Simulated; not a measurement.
MnAl: enthalpy against pressure

MnAl, Pm-3m, a = 2.944 Å. The structure is a Materials Project entry; whether it is the stable form wasn't checked. The program: PBE, PAW, 420 eV, Γ-centred 14×14×14 mesh on 2 atoms, Gaussian smearing 0.10 eV; collinear spin, largest moment 1.8 μB. Cell and atoms are relaxed at each pressure, and no other structure is tried, so the rows at high pressure may lie past a change of phase. y is the enthalpy over the state at zero pressure; there V0 = 12.764 Å³/atom. The pressures are the targets, met within 0.07 GPa.

```tsv
P (GPa)	y (eV/atom)
-1.0	-0.0799
0.0	0.0000
1.0	0.0794
4.0	0.3147
12.0	0.9235
25.0	?
50.0	3.5468
90.0	6.0042
```

Q: Fit y = c1 P + c2 P² + c3 P³ to the other rows, say what c1 and c2 mean, and predict the missing value.

A: Least squares on the rows shown. y = 0.079314 P − 0.00020203 P² + 6.8916×10⁻⁷ P³. Since dH/dP = V, c1 is V0: 0.079314 eV/GPa × 160.2 = 12.706 Å³ against 12.764; c2 = −V0/(2B0) gives B0 = 196 GPa, where a Birch–Murnaghan fit to the volumes of the same runs (not shown) gives 155 GPa: a cubic over this range folds the higher terms into c2. At P = 25.0 the fit asked for gives 1.8673 eV/atom. The run gave 1.8638 eV/atom, so the fit is 0.0035 eV/atom too high, 0.058 % of the span of the series, against an rms of 0.0004 eV/atom on the fitted rows. With a term in P⁴ added, a fit to the same known rows predicts 1.8635 eV/atom, so most of the miss is curvature that the known rows already hold.

Only parallel moments were tried here. The mesh isn't the same in all rows (14×14×14, 16×16×16).

Cost: 8 of the runs behind this (inputs of 2 atoms) took 12 to 30 s of wall time each (median 23 s), on one thread of Intel Xeon 6975P-C (Granite Rapids), where recorded. Among them: PBE cell relaxation, 12 s. Some hosts were shared, and the program was a development build.
